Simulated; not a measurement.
## PIr2 at 10 GPa (stress–strain coefficients): relaxed-ion elastic tensor

Method: DFT PBEsol, scalar-relativistic, plane waves, PAW. Settings: 420 eV plane-wave cutoff, Γ-centred 14×14×14 mesh, Fermi-Dirac smearing of 0.15 eV. No spin polarisation.

The cell, relaxed at 10 GPa:
```
P Ir
1.0
     0.00000    2.73887    2.73887
     2.73887    0.00000    2.73887
     2.73887    2.73887    0.00000
P Ir
1 2
Cartesian
  0.0000 0.0000 0.0000
  1.3694 1.3694 1.3694
  4.1083 4.1083 4.1083
```

In a metal, frequencies and elastic constants depend on the k mesh and the smearing, soft modes and shear constants most. Spin–orbit coupling is left out, which can shift energies with elements as heavy as these. Other phases may be more stable at this pressure.

Question: Give the relaxed-ion elastic constants (GPa, Voigt order xx yy zz yz xz xy, on the axes of the cell above).

Answer:
```
705.5 175.4 175.4   0.0   0.0   0.0
175.4 705.5 175.4   0.0   0.0   0.0
175.4 175.4 705.5   0.0   0.0   0.0
  0.0   0.0   0.0  62.1   0.0   0.0
  0.0   0.0   0.0   0.0  62.1   0.0
  0.0   0.0   0.0   0.0   0.0  62.1
```

Question: Is the crystal stable against homogeneous strain?

Answer: Yes: the least eigenvalue of the tensor is 62.1 GPa.

Question: And the moduli of a polycrystal (Hill averages)?

Answer: B = 352 GPa, G = 116 GPa, E = 315 GPa, ν = 0.35.

Cost: 1 run of about 3 core-minutes, on Arm Neoverse V1 (shared hosts).